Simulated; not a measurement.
Working through a dry run that shows the plan of Li3Ga2, space group R-3m

Program: the DFT code, driven from Python.

The cells in order, each with its output:

```python
import warnings

import dft
```

```python
warnings.simplefilter('ignore', dft.DeckWarning)
```

```python
structure = (
    dft.Lattice.of([2.1835, 1.26064431, 4.632], [-2.1835, 1.26064431, 4.632], [0.0, -2.52128863, 4.632])
    .atom('Li', [0.405, 0.405, 0.405])
    .atom('Li', [0.595, 0.595, 0.595])
    .atom('Li', [0.0, 0.0, 0.0])
    .atom('Ga', [0.8013, 0.8013, 0.8013])
    .atom('Ga', [0.1987, 0.1987, 0.1987])
)
```

```python
structure.resolved().sites[-1]
```

    Site(symbol='Ga', position=(0.1987, 0.1987, 0.1987), moment=None, axis=None, held=None, saved=None)

```python
job = (
    structure.calculation()
    .functional('pbe')  # exchange and correlation
    .basis(31 * dft.Ry)
    .kpoints(6, center='gamma')  # symmetry reduces this mesh to its irreducible points
    .occupations('fermi_dirac', width=0.15)  # smearing steadies the SCF of a metal
)
session = job.session()
print('features:', ', '.join(session.active_features))
print('SCF threshold (eV):', session.dr2_threshold)
planned = session.plan(dry_run=True)
told = planned.describe()
for name in ('ecut_ev', 'ecutrho_ev', 'n_bands', 'nominal_top_band', 'n_pw_range', 'fft_dense', 'fft_smooth', 'n_sym_ops', 'cell_volume_ang3'):
    print(f'{name:18s} {told[name]}')
for notice in planned.prep()['deck_notices']:
    print('resolved:', notice['kind'])
```

    features: AnyPaw, Paw, PbeFamilyXc, FractionalOccupations
    SCF threshold (eV): 1e-07
    ecut_ev            421.77648681281397
    ecutrho_ev         1687.1059472512559
    n_bands            23
    nominal_top_band   18
    n_pw_range         [1474, 1528]
    fft_dense          [36, 36, 36]
    fft_smooth         [36, 36, 36]
    n_sym_ops          12
    cell_volume_ang3   76.50072772207535
    resolved: structure_snapped_to_symmetry_deviation_below_warning_threshold
    resolved: cutoff_auto_derived
    resolved: fft_grid_basis_resolved
    resolved: n_bands_auto_derived
    resolved: mixing_algorithm_auto_resolved
    resolved: check_enabled

The run behind this (5 atoms in its input) took 0.6 s (wall time) on one thread of Arm Neoverse V2. The host was shared, and the program was a development build.
